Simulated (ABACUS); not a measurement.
A run of ABACUS 3.10.1 is set up as follows.

INPUT

```
INPUT_PARAMETERS
suffix              MnIr
calculation         scf
basis_type          pw
pseudo_dir          ./
symmetry            1
dft_functional      pbe
ecutwfc             97
pseudo_rcut         10
nspin               2
nbands              23
ks_solver           dav
smearing_method     fd
smearing_sigma      0.00367493
scf_thr             1e-08
scf_nmax            100
mixing_type         broyden
mixing_beta         0.4
cal_force           1
cal_stress          1
kpar                4
```

The input STRU:

```
ATOMIC_SPECIES
Ir 192.2170 Ir.upf
Mn 54.9380 Mn.upf

LATTICE_CONSTANT
1.8897261246

LATTICE_VECTORS
2.7258966415 0.0000000000 0.0000000000
0.0000000000 2.7258966415 0.0000000000
0.0000000000 0.0000000000 3.6430000000

ATOMIC_POSITIONS
Direct

Ir
0.0
1
0.0000000000 0.0000000000 0.0000000000 1 1 1 mag 0.6

Mn
0.0
1
0.5000000000 0.5000000000 0.5000000000 1 1 1 mag 4
```

File KPT:

```
K_POINTS
0
Gamma
10 10 7 0 0 0
```

Potentials or basis: PseudoDojo NC SR 0.4.1 PBE standard, plane waves.

Command:

```sh
$ OMP_NUM_THREADS=1 mpirun -np 4 abacus > log
```

Question: What does it give for the absolute moment?

Answer: 3.18 μB per cell.

Question: Predict the band gap on the k mesh.

Answer: None (metal or under the smearing width).

Question: Predict the net moment.

Answer: 2.79 μB per cell.

Question: Estimate the pressure.

Answer: 2.3 GPa.

Stress tensor (GPa, compression positive):
```
 4.58  0.00  0.00
 0.00  4.58  0.00
 0.00  0.00 -2.28
```

The run has no spin-orbit coupling, so splittings on Ir are missing.

Timing: the PBE single point behind this (2 atoms in its input) took 24 s on 4 MPI ranks of AMD EPYC 9R45 (Zen 5). The host was shared with other jobs, which can slow a run.
